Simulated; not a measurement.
**Epitaxial strain in MnPt3: moduli and critical thickness**

These are results of an electronic-structure code, DFT PBE, scalar-relativistic, plane waves, PAW, not measurements. Run with 420 eV cutoff, 14×14×14 k-mesh, Gaussian smearing of 0.10 eV, collinear spin.

The relaxed crystal:

```yaml
crystal:
  lattice:
    - [3.92662, 0.00000, 0.00000]
    - [0.00000, 3.92662, 0.00000]
    - [0.00000, 0.00000, 3.92662]
  atoms:
    - { symbol: Mn, position: [0.00000, 0.00000, 0.00000] }
    - { symbol: Pt, position: [0.00000, 0.50000, 0.50000] }
    - { symbol: Pt, position: [0.50000, 0.00000, 0.50000] }
    - { symbol: Pt, position: [0.50000, 0.50000, 0.00000] }
```

The a-b plane is strained alike in both directions, as on a substrate, while c and the atoms relax within the symmetry that the strain leaves. Stress is positive in compression; energies are free energies at the smearing used, per atom. In a metal the modulus and the response of c depend on the k mesh and the smearing, and in simple metals such as Al they can be off by tens of per cent.

Spin–orbit coupling is left out, which can shift energies with elements as heavy as these.

```
strain (%) c (Å)  σ in plane (GPa)  ΔE (meV/atom)
      -2.0  4.0166              6.62          12.14
      -1.0  3.9727              3.14           2.97
      +0.0  3.9266              0.17           0.00
      +1.0  3.8845             -2.56           2.40
```

Q: Get the biaxial modulus twice, from the stresses and from the energies of the innermost pair.

A: From stress: M = −Δσ/Δε = (3.14 − (-2.56)) / 0.020 = 285 GPa. Two in-plane directions each store σε/2, so the energy density is Mε²: M = (mean ΔE)/(V ε²) = 2.68 meV / (15.136 Å³ × 0.010²) × 0.16022 GPa Å³/meV = 284 GPa. The two agree.

Q: How does c respond, and up to what thickness can a film with 1 % or 2 % misfit stay coherent on a thick substrate?

A: c answers with ε_c = −1.12 ε. In an isotropic solid that ratio is 2ν/(1 − ν), so ν = r/(2 + r) = 0.36. A film of thickness h stores Mε²h per area, 28.5 mJ/m² per nm at 1 %. The Matthews–Blakeslee balance for pure edge misfit dislocations, h = b/(8πf(1 + ν)) × (ln(h/b) + 1), with b taken as the in-plane vector a = 3.93 Å, solved by iteration, gives 3.7 nm at f = 1 % and 1.2 nm at 2 %. This is an isotropic estimate in which the moduli cancel; the real Burgers vector, glide system, anisotropy and slow kinetics can shift it by a factor of a few, mostly upward.

Cost: 4 runs of about 23 core-minutes in all, on Intel Xeon Processor @ 2.70GHz (shared hosts).